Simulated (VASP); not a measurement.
# TaS₂: relaxation of the cell

TaS₂, P-3m1 (no. 164), 3 atoms in the cell. PBE with D3(BJ); PAW potentials Ta_pv, S (PBE set).

## Input

INCAR.step1:
```
PREC = Accurate
ENCUT = 470
EDIFF = 1E-8
ISMEAR = 1
SIGMA = 0.2
LREAL = F
LASPH = T
ALGO = Normal
NELM = 120
LWAVE = F
LCHARG = F
GGA = PE
IVDW = 12
IBRION = 2
ISIF = 3
NSW = 60
EDIFFG = -0.005
KPAR = 4
```

INCAR.step2, as INCAR.step1 but for:
```
- IBRION = 2
- EDIFFG = -0.005
+ IBRION = 1
+ EDIFFG = -0.001
```

KPOINTS:
```
k-points
0
Gamma
  14 14 8
```

POSCAR.step1:
```
TaS2
1.0
    3.3500000000      0.0000000000      0.0000000000
   -1.6750000000      2.9011851027      0.0000000000
    0.0000000000      0.0000000000      5.8600000000
Ta S
1 2
Direct
    0.0000000000      0.0000000000      0.0000000000
    0.6666666667      0.3333333333      0.7500000000
    0.3333333333      0.6666666667      0.2500000000
```

Commands (each step's output is kept before the next begins):
```
cat potpaw_PBE.64/Ta_pv/POTCAR potpaw_PBE.64/S/POTCAR > POTCAR
cp INCAR.step1 INCAR
cp POSCAR.step1 POSCAR
mpirun -np 4 vasp_std > vasp.out
cp CONTCAR POSCAR
cp INCAR.step2 INCAR
mpirun -np 4 vasp_std > vasp.out
```

## Result

- Volume (A^3): 55.435
- Pressure left (GPa): 0.00
- Ionic steps: 30
- SCF steps in all: 296

Ionic steps (each pass sets up its plane waves anew for its first cell):

| Pass | Step | Energy (eV) | Largest force (eV/A) | Volume (A^3/atom) | Pressure (GPa) | SCF steps |
|---|---|---|---|---|---|---|
| 1 | 1 | -24.25885 | 1.2647 | 18.9844 | 5.41 | 17 |
| 1 | 2 | -24.14727 | 1.2368 | 20.7948 | -10.54 | 12 |
| 1 | 3 | -24.32507 | 0.2119 | 19.6404 | -1.57 | 13 |
| 1 | 4 | -24.32515 | 0.2434 | 19.6187 | -1.36 | 8 |
| 1 | 5 | -24.34059 | 0.1475 | 19.3227 | -0.65 | 12 |
| 1 | 6 | -24.34285 | 0.0944 | 19.1666 | -0.26 | 11 |
| 1 | 7 | -24.34559 | 0.1288 | 19.0546 | 0.05 | 10 |
| 1 | 8 | -24.35039 | 0.2328 | 18.7193 | 1.05 | 11 |
| 1 | 9 | -24.35072 | 0.2757 | 18.5781 | 1.50 | 11 |
| 1 | 10 | -24.35140 | 0.2607 | 18.5679 | 1.41 | 9 |
| 1 | 21 | -24.35618 | 0.0136 | 18.4954 | 0.04 | 8 |
| 1 | 22 | -24.35618 | 0.0062 | 18.4971 | -0.00 | 8 |
| 1 | 23 | -24.35618 | 0.0034 | 18.4978 | -0.02 | 7 |
| 2 | 24 | -24.35548 | 0.0034 | 18.4978 | -0.02 | 17 |
| 2 | 25 | -24.35548 | 0.0061 | 18.4929 | 0.01 | 7 |
| 2 | 26 | -24.35548 | 0.0003 | 18.4952 | -0.03 | 9 |
| 2 | 27 | -24.35548 | 0.0008 | 18.4943 | -0.03 | 7 |
| 2 | 28 | -24.35549 | 0.0004 | 18.4897 | -0.02 | 8 |
| 2 | 29 | -24.35549 | 0.0002 | 18.4752 | 0.01 | 8 |
| 2 | 30 | -24.35549 | 0.0000 | 18.4785 | -0.00 | 8 |

The volume after each pass is 18.4978, 18.4785 A^3/atom.

VASP 6.6.1 took 979 s on 4 cores (Intel Xeon Platinum 8259CL @ 2.50GHz (Skylake/Cascade Lake)), a shared host.
